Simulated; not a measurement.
**Calculated with an electronic-structure code: ScCuO2, relaxation**

The command:

```bash
dft run input.yaml --threads 2 --pin off --max-ram 2560MiB --backend cpu --events-out ev --progress --plain --runs-dir out
```

input.yaml:

```yaml
crystal:
  lattice:
    - [3.22184125, 0.0, 0.0]
    - [-1.61092062, 2.79019528, 0.0]
    - [0.0, 0.0, 11.38387231]
  atoms:
    - { symbol: Cu, position: [0.3333, 0.6667, 0.25] }
    - { symbol: Cu, position: [0.6666, 0.3333, 0.75] }
    - { symbol: Sc, position: [0.0, 0.0, 0.0] }
    - { symbol: Sc, position: [0.0, 0.0, 0.5] }
    - { symbol: O, position: [0.3333, 0.6667, 0.08976] }
    - { symbol: O, position: [0.6666, 0.3333, 0.58976] }
    - { symbol: O, position: [0.3333, 0.6667, 0.41024] }
    - { symbol: O, position: [0.6667, 0.3334, 0.91024] }
  symmetry: { tolerance: 0.0003 }
kpoints:
  mp_grid: { grid: [9, 9, 3], shift: [0, 0, 0] }
magnetization:
  spin_polarized: false
scf:
  occupations: { method: gaussian, width: 0.2492 }
  lower_state_search: "off"
hamiltonian:
  pseudopotentials: { kind: paw }
  xc: pbe
basis:
  ecutwfc: 420
  fft_grid_basis: typed
relax:
  max_steps: 40
  cell: { p_target: 0.0 }
output:
  forces: true
  stress: true
  eigenvalues: true
  bader: true
  populations: true
  elf: true
  write_potential: true
  volumetric_format: npy
  dos:
    e_range: [-12, 8]
    de: 0.05
    projected: { site_lists: { Cu: [Cu], O: [O], Sc: [Sc] } }
checkpoint:
  read: saved_state
```

Origin of the cell: a database entry, scaled a little.

The saved state is a converged single point of the same cell.

Excerpt of the output:

```
Warning: the atoms were moved onto the symmetric positions of the space group found under crystal.symmetry.tolerance 3.0e-4 (fractional; no operation is sought that the atoms, as they stand i […]
Pseudopotentials: kind: paw
Pseudopotential: Cu, paw, valence charge 19, recommended cutoff 420 eV (normal), Cu.paw
Pseudopotential: Sc, paw, valence charge 11, recommended cutoff 420 eV (normal), Sc.paw
Pseudopotential: O, paw, valence charge 6, recommended cutoff 420 eV (normal), O.paw
Functional definition: PBE
  exchange = pbe_x(kappa = kappa, mu = beta*pi^2/3)
  correlation = pbe_c(beta = beta)
Crystal: 8 atoms, lattice volume = 102.336 Å³
Basis set: ecut = 420 eV, 2031 PW (Γ), exchange–correlation on 48×48×160 points (8 copies of the dense FFT grid, shifted against one another)
Bands: 51, of which v1, the nominal top of the filled ones, is band 42 counted from 1 (41 counted from 0)
[… 10 lines left out …]
Initial density: read from a saved state, or passed on in memory by an earlier SCF of this step, an earlier step, the calling program or the single point that the run made first
Functional: x = pbe(κ = 0.804, μ = 0.219515), c = pbe(β = 0.066725)
SCF iter   1: F=—  HF=-19800.757124 eV  Δρ=9.27e-4  dr2=6.54e-4
SCF iter   2: F=—  HF=-19800.757662 eV  Δρ=4.08e-4  dr2=6.23e-5
SCF iter   3: F=—  HF=-19800.757534 eV  Δρ=2.46e-4  dr2=2.97e-5
SCF iter   4: F=—  HF=-19800.757606 eV  Δρ=1.48e-4  dr2=1.11e-5
SCF iter   5: F=—  HF=-19800.757635 eV  Δρ=7.88e-5  dr2=3.74e-6
SCF iter   6: F=—  HF=-19800.757642 eV  Δρ=1.52e-5  dr2=2.39e-7
SCF iter   7: F=-19800.757642 eV  HF=-19800.757642 eV  Δρ=4.65e-6  dr2=2.00e-8
relax step   1: F+E_penalty+E_count = -19800.757642 eV  Δ(F+E_penalty+E_count) = +0.000e0 eV  max|allowed force component| = 1.525e-1 eV/Å  Δτ_max = 0.0000 Å  P = +2.451 GPa  Ω = 102.336 Å³ […]
relax step   2: F+E_penalty+E_count = -19800.765302 eV  Δ(F+E_penalty+E_count) = -7.660e-3 eV  max|allowed force component| = 7.097e-2 eV/Å  Δτ_max = 0.0076 Å  P = +0.639 GPa  Ω = 103.793 Å³ […]
relax step   3: F+E_penalty+E_count = -19800.766751 eV  Δ(F+E_penalty+E_count) = -1.449e-3 eV  max|allowed force component| = 4.903e-2 eV/Å  Δτ_max = 0.0011 Å  P = +0.077 GPa  Ω = 104.071 Å³ […]
relax step   4: F+E_penalty+E_count = -19800.766875 eV  Δ(F+E_penalty+E_count) = -1.238e-4 eV  max|allowed force component| = 6.128e-2 eV/Å  Δτ_max = 0.0034 Å  P = +0.088 GPa  Ω = 104.036 Å³ […]
relax step   5: F+E_penalty+E_count = -19800.767035 eV  Δ(F+E_penalty+E_count) = -1.604e-4 eV  max|allowed force component| = 1.517e-4 eV/Å  Δτ_max = 0.0024 Å  P = +0.001 GPa  Ω = 104.083 Å³ […]
relax step   6: F+E_penalty+E_count = -19800.772935 eV  Δ(F+E_penalty+E_count) = -5.900e-3 eV  max|allowed force component| = 3.265e-4 eV/Å  Δτ_max = 0.0000 Å  P = +0.094 GPa  Ω = 104.083 Å³  stress off target by 1.11e-1 GPa […]
relax step   7: F+E_penalty+E_count = -19800.772716 eV  Δ(F+E_penalty+E_count) = +2.188e-4 eV  max|allowed force component| = 2.853e-5 eV/Å  Δτ_max = 0.0003 Å  P = +0.002 GPa  Ω = 104.162 Å³ […]
relax step   8: F+E_penalty+E_count = -19800.773018 eV  Δ(F+E_penalty+E_count) = -3.022e-4 eV  max|allowed force component| = 6.119e-5 eV/Å  Δτ_max = 0.0000 Å  P = +0.004 GPa  Ω = 104.162 Å³  stress off target by 5.88e-3 GPa […]
SCF 8 converged in 6 iterations: F = -19800.773018 eV  dr2 = 2.38e-11
basis re-selected at this cell: Δ(F+E_penalty+E_count) = -3.022e-4 eV, ΔP = +0.002 GPa vs the last step (what re-selecting the basis moved, of the pressure what is left beyond the Pulay corre […]
SCF converged after 6 iterations
Free energy (F): -19800.773018 eV
Harris-Foulkes:  -19800.773018 eV  (|F-HF|=2.91e-11)
Internal energy: -19800.773018 eV  (E = F + TS)
E sigma→0 (E₀):  -19800.773018 eV
Fermi energy:    10.374350 eV
--- Per-component energies (eV) ---
  E_band       = -1279.562918
  E_kinetic    = 1825.922033
  E_local      = -13299.090871  (includes V_loc(G=0)·N_el)
  E_nonlocal   = 1138.910727
  E_hartree    = 5604.591238
  E_xc         = -683.633480
  E_vxc        = -866.872027  (∫ρ·V_xc dr)
  E_paw        = -5873.944711  (= ΣΔE_a)
  E_vpaw       = -1287.626069  (= ΣTr[D̂ρ^β])
  E_aug_tail   = 0.010340  (compensation charges beyond the density's cutoff)
  E_ewald      = -8513.538295
  E_smearing   = -0.000000  (= −TS)
  Σ components = -19800.773018   (vs F -19800.773018, Δ=0.00e0)
--- Forces (eV/Å), atoms counted from 1 ---
  atom   1  Cu    -0.000000    -0.000000     0.000000
  atom   2  Cu     0.000000     0.000000    -0.000000
  atom   3  Sc     0.000000     0.000000     0.000000
  atom   4  Sc     0.000000     0.000000     0.000000
  atom   5  O     -0.000000    -0.000000    -0.000061
  atom   6  O      0.000000     0.000000    -0.000061
  atom   7  O     -0.000000    -0.000000     0.000061
  atom   8  O      0.000000     0.000000     0.000061
  max |Σ_I F_I| component: 4.05e-18 eV/Å
--- Stress (GPa, compression-positive) ---
        0.005880       0.000000       0.000000
       -0.000000       0.005880      -0.000000
        0.000000      -0.000000       0.000981
  P = ⅓ Tr σ = 0.0042 GPa (0.042 kbar)
--- Relaxed structure (6 steps of the walk, 6 accepted, 2 SCFs on fresh bases) ---
  F+E_penalty+E_count = -19800.773018 eV   max|allowed force component| = 6.119e-5 eV/Å   (the final SCF, on the basis selected at the relaxed cell)
  cell:  # Å, volume = 104.1624 Å³
    - [3.244330, -2.906e-9, -6.417e-19]
    - [-1.622165, 2.809672, 3.208e-19]
    - [-2.267e-18, 0.0, 11.426952]
  atoms:
    - { symbol: Cu, position: [0.333333, 0.666667, 0.250000] }
    - { symbol: Cu, position: [0.666667, 0.333333, 0.750000] }
    - { symbol: Sc, position: [2.602e-17, 5.204e-18, 0.0] }
    - { symbol: Sc, position: [2.602e-17, 5.204e-18, 0.500000] }
    - { symbol: O, position: [0.333333, 0.666667, 0.089079] }
    - { symbol: O, position: [0.666667, 0.333333, 0.589079] }
    - { symbol: O, position: [0.333333, 0.666667, 0.410921] }
    - { symbol: O, position: [0.666667, 0.333333, 0.910921] }
--- Löwdin populations: 8 sites ---
  site symbol       q [e]
     0     Cu     18.4031
     1     Cu     18.4031
     2     Sc      9.8488
     3     Sc      9.8488
     4      O      6.8041
     5      O      6.8041
     6      O      6.8041
     7      O      6.8041
  spilling = 0.003331 (of n_electrons = 84.000000)
--- Bader charges: 8 sites ---
  site symbol  charge [e]  shift [e]
     0     Cu      0.5477     0.0053
     1     Cu      0.5478     0.0053
     2     Sc      2.0321     0.0006
     3     Sc      2.0321     0.0006
     4      O     -1.2899     0.0029
     5      O     -1.2899     0.0029
     6      O     -1.2899     0.0029
     7      O     -1.2899     0.0029
  estimated error of the sums over rays = 5.4e-4 e
```

Before:

Space group P6_3/mmc (No. 194); the run's cell has a = 3.222 Å, b = 3.222 Å, c = 11.384 Å, α = 90.00°, β = 90.00°, γ = 120.00°. Shortest distances: Cu–O 1.82 Å, O–Sc 2.12 Å, O–O 2.76 Å, Cu–Cu 3.22 Å, Sc–Sc 3.22 Å, Cu–Sc 3.40 Å.

The relaxed structure.

Space group P6_3/mmc (No. 194); the run's cell has a = 3.244 Å, b = 3.244 Å, c = 11.427 Å, α = 90.00°, β = 90.00°, γ = 120.00°. Shortest distances: Cu–O 1.84 Å, O–Sc 2.13 Å, O–O 2.77 Å, Cu–Cu 3.24 Å, Sc–Sc 3.24 Å, Cu–Sc 3.42 Å.

```yaml
Free_energy_lowered_by: 1.9 meV/atom
Volume_change: 1.78 %
Final_pressure: 0.00 GPa
Relaxation_steps_listed: 8
```

Caveats: the relaxation held the start's symmetry, so the end may be a saddle point; wide smearing.

Time: 110 s of wall time on 2 CPU thread(s) of a shared host, from a saved density.
